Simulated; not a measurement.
# Energy landscape near a CaF2 structure

These are results of DFT PBE, scalar-relativistic, plane waves, PAW, not measurements.

Cutoff 420 eV; k points 8×8×8 on the computed 3-atom cell (Γ-centred); Gaussian smearing, width 0.02 eV; no spin polarisation.

Reference cell:

```xyz
3
Lattice="0.0000 2.7313 2.7313 2.7313 0.0000 2.7313 2.7313 2.7313 0.0000" Properties=species:S:1:pos:R:3 pbc="T T T"
Ca    0.0000    0.0000    0.0000
F     1.3656    1.3656    1.3656
F     4.0969    4.0969    4.0969
```

Each variant moves atoms of this cell by the vectors given, if any (Å), and then applies a symmetric strain (tensor components, Cartesian axes). The reference cell isn't relaxed at this level. Energies are per atom at zero smearing, counted from the lowest variant. Pressure is positive in compression.

1. strain (xx yy zz yz xz xy, %) 3.40 -1.95 -0.26 -0.42 -0.48 0.11; moves: Ca1 (0.039, -0.018, -0.011); F2 (-0.069, 0.043, -0.013); F3 (0.030, -0.024, 0.025)
2. strain (xx yy zz yz xz xy, %) -3.90 -0.74 1.94 -0.40 0.69 1.43; moves: Ca1 (-0.010, 0.016, -0.007); F2 (-0.001, -0.012, 0.035); F3 (0.011, -0.004, -0.028)
3. strain (xx yy zz yz xz xy, %) -2.32 -1.63 2.52 -0.13 -0.26 -0.29; moves: Ca1 (0.029, -0.024, 0.048); F2 (0.051, 0.034, -0.111); F3 (-0.079, -0.011, 0.062)
4. strain (xx yy zz yz xz xy, %) -1.68 -1.68 -1.68 1.00 1.00 -1.00; moves: Ca1 (-0.024, -0.024, 0.024); F2 (0.013, 0.013, -0.013); F3 (0.012, 0.012, -0.012)
5. no strain; moves: Ca1 (-0.038, 0.000, -0.023)

Task: Order the variants by energy, lowest first.

Result: 5 (0.0 meV/atom), 1 (16.4 meV/atom), 2 (22.8 meV/atom), 4 (25.0 meV/atom), 3 (46.0 meV/atom).

Task: Order them by pressure, highest first.

Result: 4 (7.52 GPa), 2 (5.21 GPa), 3 (4.85 GPa), 5 (2.26 GPa), 1 (1.71 GPa).

Cost: 5 runs of about 0.91 core-minutes in all, on Intel Xeon Platinum 8375C (Ice Lake) (shared hosts).